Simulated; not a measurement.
The system is Li3Sb.

```
CELL_PARAMETERS angstrom
0.00000 3.27246 3.27246
3.27246 0.00000 3.27246
3.27246 3.27246 0.00000
ATOMIC_POSITIONS crystal
Sb 0.00000 0.00000 0.00000
Li 0.25000 0.25000 0.25000
Li 0.75000 0.75000 0.75000
Li 0.50000 0.50000 0.50000
```

The cell comes from a database or a generator and needn't be the stable form of this composition.

Base run:

| Item | Value |
| --- | --- |
| Program | unnamed code |
| Functional | LDA |
| Potentials or basis | all-electron LAPW, scalar-relativistic |
| Cutoff | 138 eV |
| Density cutoff | 553 eV |
| Basis error allowed | 0.002 eV/atom |
| k mesh | 7 × 7 × 7 |
| Occupations | fermi-dirac, width 0.05 eV |
| Spin | no spin polarisation |

Its results: band gap on the k mesh 0.83 eV, indirect (least direct gap 2.25 eV); pressure -2.4 GPa.

Task: The run is repeated on the same cell with these changes: functional from LDA to PBEsol. What comes out?

Result: Band gap on the k mesh 0.80 eV, indirect (least direct gap 2.27 eV); pressure -0.8 GPa.

PBEsol binds less tightly than LDA, so the same cell stands under more pressure.

Caveats: spin-orbit coupling is left out, which moves the levels of the heavy elements; the mesh misses the band edges, which the band path finds closer together.

Not every run made on this cell is shown here.

Wall-clock times with 4 atoms in the input: LDA band structure, 3.9 s; PBEsol band structure, 4.4 s. They ran on 2 threads of Arm Neoverse V1. Launch command: `dft run input.yaml --threads 2 --pin off --max-ram 6144MiB --backend cpu --events-out ev --progress --plain --runs-dir out`. The times give a sense of scale, and aren't a controlled comparison. The hosts were shared, so the times are rough. The program was a development build.
